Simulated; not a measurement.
Calculated ⁴³Ca NMR of the central transition for BaCa2MgSi2O8

Cell: a Materials Project structure (computed, not necessarily an observed phase), atoms as given.

```cif
data_BaCa2MgSi2O8
_symmetry_space_group_name_H-M 'P-3m1'
_symmetry_Int_Tables_number 164
_cell_length_a 5.4981
_cell_length_b 5.4981
_cell_length_c 6.8558
_cell_angle_alpha 90.000
_cell_angle_beta 90.000
_cell_angle_gamma 120.000
loop_
_atom_site_label
_atom_site_type_symbol
_atom_site_symmetry_multiplicity
_atom_site_Wyckoff_symbol
_atom_site_fract_x
_atom_site_fract_y
_atom_site_fract_z
Ba Ba 1 a 0.0000 0.0000 0.0000
Ca Ca 2 d 0.3333 0.6667 0.6591
Mg Mg 1 b 0.0000 0.0000 0.5000
Si Si 2 d 0.3333 0.6667 0.2239
O7 O 6 i 0.1753 0.8247 0.3232
O13 O 2 d 0.3333 0.6667 0.9872
```

One atom of each set is listed.

Level of theory: DFT, PBE, plane waves and PAW, scalar-relativistic, 420 eV cutoff, Γ-centred 5×5×4 k-points, Fermi–Dirac smearing 0.02 eV.

⁴³Ca has I = 7/2 and Q = -40.80 mb (Pyykkö 2018); at 28.2 T its Larmor frequency is ν₀ = 80.9 MHz. Only the quadrupole interaction is simulated: positions count from each site's isotropic chemical shift, and J coupling is left out, as are shift anisotropy and dipolar coupling, which fast spinning averages.

Problem. Give C_Q, η, the quadrupolar product P_Q = |C_Q|(1 + η²/3)^½, the second-order isotropic shift and the breadth of the pattern (fast magic-angle spinning) for each Ca site.

Solution. 

```json
{"site": "Ca", "first shell": "1 O at 2.25 Å; also 9 O at 2.75 Å", "C_Q (MHz)": "3.05", "η": "0.00", "P_Q (MHz)": "3.05", "δ_QIS (ppm)": "-3.62", "breadth (kHz)": "0.627"}
```

δ_QIS = −(ν_Q²/30ν₀²)[I(I+1) − 3/4](1 + η²/3) × 10⁶ ppm with ν_Q = 3|C_Q|/[2I(2I−1)]; it falls as 1/B₀² in ppm, and the breadth as 1/B₀ in kHz.

An axis of threefold or higher order runs through Ca, so V_zz lies along it and η is zero.

Time and hardware: the run behind this (14 atoms in its input) took 13 s of wall time on one thread of Intel Xeon 6975P-C (Granite Rapids). Command: `dft run input.yaml --threads 1 --pin off --max-ram 2560MiB --backend cpu --events-out ev --progress --plain --runs-dir out`. The host was shared, and the program was a development build.
